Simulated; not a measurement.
Geometry optimisation: input, command and trajectory.

```yaml
crystal:
  lattice:
    - [1.5861104019, -2.7472238026, 5.1427755772]
    - [1.5861104019, -2.7472238026, -5.1427755772]
    - [3.1722208039, 5.4944476051, 0.0]
  atoms:
    - { symbol: Al, position: [0.9996476939, 0.0003523061, 0.5] }
    - { symbol: Al, position: [0.4996476939, 0.5003523061, 0.5] }
    - { symbol: Al, position: [0.9996476939, 0.0003523061, 0.0] }
    - { symbol: Al, position: [0.4996476939, 0.5003523061, 0.0] }
    - { symbol: Ga, position: [0.9153021888, 0.4180311446, 0.3333333333] }
    - { symbol: Ga, position: [0.4153021888, 0.9180311446, 0.3333333333] }
    - { symbol: Ga, position: [0.9153021888, 0.4180311446, 0.8333333333] }
    - { symbol: Ga, position: [0.4153021888, 0.9180311446, 0.8333333333] }
    - { symbol: "N", position: [0.7224983811, 0.6108349522, 0.3333333333] }
    - { symbol: "N", position: [0.2224983811, 0.1108349522, 0.3333333333] }
    - { symbol: "N", position: [0.7224983811, 0.6108349522, 0.8333333333] }
    - { symbol: "N", position: [0.2224983811, 0.1108349522, 0.8333333333] }
    - { symbol: "N", position: [0.8140850745, 0.1859149255, 0.5] }
    - { symbol: "N", position: [0.3140850745, 0.6859149255, 0.5] }
    - { symbol: "N", position: [0.8140850745, 0.1859149255, 0.0] }
    - { symbol: "N", position: [0.3140850745, 0.6859149255, 0.0] }
    - { symbol: H, position: [0.9848798437, 0.6745615022, 0.1408922732], spin: 1.0 }
basis:
  ecutwfc: 420
  xc_grid: 2
kpoints:
  mp_grid: { grid: [2, 2, 2], shift: [0.5, 0.5, 0.5] }
hamiltonian:
  xc: pbe
scf:
  occupations: { method: gaussian, width: 0.02 }
output:
  forces: true
  stress: false
  eigenvalues: true
  populations: true
  write_density: true
  write_potential: true
  elf: true
  volumetric_format: npy
magnetization:
  spin_polarized: true
relax:
  adjacent_minimum: "off"
  f_tol: 0.02
  max_steps: 60
```

```bash
dft run input.yaml --threads 4 --pin off --max-ram 8192MiB --backend cpu --events-out ev --progress --plain --runs-dir out
```

The calculation used DFT PBE, scalar-relativistic, plane waves, PAW.

The cell holds a point defect: H interstitial, neutral.

Of 4 frames 4 are shown, positions in Å and forces in eV/Å; the SCF threshold varies from step to step.

```xyz
17
Lattice="1.5861 -2.7472 5.1428 1.5861 -2.7472 -5.1428 3.1722 5.4944 0.0000" Properties=species:S:1:pos:R:3:forces:R:3 pbc="T T T" step=1 free_energy_over_end_meV_per_atom=4.96
Al    3.1722    0.0000    5.1392    0.0359    0.0478   -0.0282
Al    3.1722    0.0000   -0.0036   -0.0759   -0.0855   -0.2171
Al    1.5861   -2.7472    5.1392    0.0196   -0.1472   -0.1736
Al    1.5861   -2.7472   -0.0036   -0.0822    0.0949   -0.1389
Ga    3.1722   -1.8315    2.5574    0.0066   -0.2659    0.0422
Ga    3.1722   -1.8315   -2.5854   -0.1878    0.1326    0.1045
Ga    4.7583    0.9157    2.5574    0.0841    0.0700    0.2750
Ga    4.7583    0.9157   -2.5854   -0.0061   -0.0077    0.1331
N     3.1722   -1.8315    0.5743    0.0642    0.4152   -0.2823
N     1.5861    0.9157    0.5743    0.4577   -0.1661   -0.3563
N     4.7583    0.9157    0.5743   -0.4590   -0.2391   -0.4421
N     3.1722    3.6630    0.5743    0.0339    0.0223   -0.0090
N     3.1722    0.0000    3.2305   -0.0169   -0.0091   -0.0195
N     3.1722    0.0000   -1.9122    0.2384    0.1454    0.1871
N     1.5861   -2.7472    3.2305   -0.3514    0.2146    0.3217
N     1.5861   -2.7472   -1.9122    0.0048   -0.4837    0.3889
H     3.0790   -3.7847    1.5959    0.2342    0.2616    0.2146
17
Lattice="1.5861 -2.7472 5.1428 1.5861 -2.7472 -5.1428 3.1722 5.4944 0.0000" Properties=species:S:1:pos:R:3:forces:R:3 pbc="T T T" step=2 free_energy_over_end_meV_per_atom=0.68
Al    3.1735   -0.0027    5.1239    0.0040   -0.0228   -0.0301
Al    3.1708   -0.0074   -0.0289    0.0013    0.0376    0.0590
Al    1.5840   -2.7513    5.1429   -0.0338   -0.0053   -0.0840
Al    1.5835   -2.7521    0.0026   -0.0360   -0.0430   -0.1078
Ga    3.1631   -1.8449    2.5480    0.0341    0.0171    0.0662
Ga    3.1584   -1.8390   -2.5937    0.0171    0.0123    0.0301
Ga    4.7653    0.9160    2.5658   -0.0593   -0.0571    0.0061
Ga    4.7530    0.9078   -2.5884   -0.0217   -0.0003    0.0536
N     3.1749   -1.8262    0.5565   -0.0131    0.1737   -0.1884
N     1.5981    0.9088    0.5545    0.1128   -0.0975   -0.1586
N     4.7448    0.9046    0.5678   -0.1057   -0.0787   -0.1666
N     3.1697    3.6590    0.5720    0.0645    0.0345    0.0022
N     3.1677   -0.0063    3.2145   -0.0068   -0.0020    0.0639
N     3.1714   -0.0046   -1.9270    0.1941    0.1013    0.2197
N     1.5708   -2.7444    3.2421   -0.1919    0.0716    0.1239
N     1.5834   -2.7705   -1.8975   -0.0265   -0.1646    0.0908
H     3.1300   -3.6888    1.6893    0.0667    0.0229    0.0200
17
Lattice="1.5861 -2.7472 5.1428 1.5861 -2.7472 -5.1428 3.1722 5.4944 0.0000" Properties=species:S:1:pos:R:3:forces:R:3 pbc="T T T" step=3 free_energy_over_end_meV_per_atom=0.05
Al    3.1733   -0.0037    5.1227   -0.0066    0.0004   -0.0167
Al    3.1702   -0.0053   -0.0248    0.0142    0.0065    0.0531
Al    1.5808   -2.7524    5.1394   -0.0234   -0.0081   -0.0311
Al    1.5819   -2.7550   -0.0034   -0.0141   -0.0157   -0.0248
Ga    3.1635   -1.8484    2.5508   -0.0075    0.0078    0.0276
Ga    3.1568   -1.8373   -2.5919    0.0030   -0.0067    0.0250
Ga    4.7610    0.9131    2.5629   -0.0215   -0.0106   -0.0206
Ga    4.7504    0.9073   -2.5901    0.0089   -0.0007   -0.0089
N     3.1729   -1.8214    0.5482    0.0003    0.0307   -0.0502
N     1.5990    0.9052    0.5481    0.0235   -0.0152   -0.0437
N     4.7410    0.9019    0.5603   -0.0006   -0.0022    0.0120
N     3.1716    3.6590    0.5695    0.0119    0.0045    0.0159
N     3.1646   -0.0087    3.2158   -0.0035   -0.0028   -0.0011
N     3.1792   -0.0004   -1.9155    0.0413    0.0246    0.0344
N     1.5601   -2.7437    3.2439   -0.0160   -0.0089    0.0191
N     1.5797   -2.7779   -1.8985   -0.0169   -0.0025    0.0112
H     3.1562   -3.6743    1.7073    0.0070   -0.0010   -0.0008
17
Lattice="1.5861 -2.7472 5.1428 1.5861 -2.7472 -5.1428 3.1722 5.4944 0.0000" Properties=species:S:1:pos:R:3:forces:R:3 pbc="T T T" step=4 free_energy_over_end_meV_per_atom=0.00
Al    3.1726   -0.0038    5.1204   -0.0023   -0.0022   -0.0034
Al    3.1719   -0.0042   -0.0190    0.0013    0.0002   -0.0093
Al    1.5794   -2.7537    5.1372    0.0101   -0.0016    0.0021
Al    1.5807   -2.7559   -0.0055    0.0040    0.0095    0.0016
Ga    3.1633   -1.8509    2.5528    0.0050    0.0015   -0.0008
Ga    3.1544   -1.8355   -2.5900    0.0037    0.0035   -0.0002
Ga    4.7581    0.9116    2.5604   -0.0061   -0.0035    0.0081
Ga    4.7510    0.9076   -2.5916    0.0035    0.0021    0.0059
N     3.1730   -1.8207    0.5448   -0.0081   -0.0050    0.0080
N     1.5994    0.9049    0.5449   -0.0091   -0.0028    0.0072
N     4.7425    0.9025    0.5621    0.0022    0.0018   -0.0014
N     3.1716    3.6585    0.5703   -0.0021   -0.0005   -0.0152
N     3.1618   -0.0100    3.2134    0.0044    0.0023    0.0035
N     3.1826    0.0020   -1.9109    0.0051    0.0027    0.0080
N     1.5586   -2.7461    3.2439   -0.0086    0.0000   -0.0050
N     1.5767   -2.7775   -1.8989   -0.0034   -0.0080   -0.0048
H     3.1649   -3.6711    1.7102    0.0003   -0.0001   -0.0042
```

It took 12 s on 4 threads of Intel(R) Xeon(R) Platinum 8488C (Sapphire Rapids), on a shared host, peak memory 0.65 GiB.